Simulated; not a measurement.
## CrB2: the effect of functional

CrB2:

```
Cr B
1.0
     2.90937    0.00000    0.00000
    -1.45469    2.51959    0.00000
     0.00000    0.00000    3.00733
Cr B
1 2
Direct
  0.00000 0.00000 0.00000
  0.66667 0.33333 0.50000
  0.33333 0.66667 0.50000
```

The cell isn't the ideal one: volume scaled by 0.94.

Alike in all runs:

```yaml
Program: an electronic-structure code
Task: single point
Potentials_or_basis: all-electron LAPW, scalar-relativistic
Basis_error_allowed: 0.002 eV/atom
k_mesh: 10 × 10 × 9
Occupations: fermi-dirac, width 0.05 eV
Spin: collinear spin, ferromagnetic start
Starting_moments: "[3.0, 0.0, 0.0] μB"
```

```csv
functional,cutoff,pressure (GPa),moment (μB)
LDA,311 eV (chosen from the basis error),-4.4,0.52
PBEsol,308 eV (chosen from the basis error),4.7,0.84
r2SCAN,307 eV (chosen from the basis error),?,?
```

Question: What does the run with functional r2SCAN give?

Answer: Pressure 18.5 GPa; moment 1.88 μB.

Caveats: a cell with one magnetic atom can't hold antiferromagnetic order, which such compounds often take.

Wall-clock times with 3 atoms in the input: PBEsol single point, 4.1 s; LDA single point, 4.3 s; r2SCAN single point, 6.6 s. They ran on 4 threads of Intel Xeon 6975P-C (Granite Rapids). The times give a sense of scale, and aren't a controlled comparison. The hosts were shared, and the program was a development build.
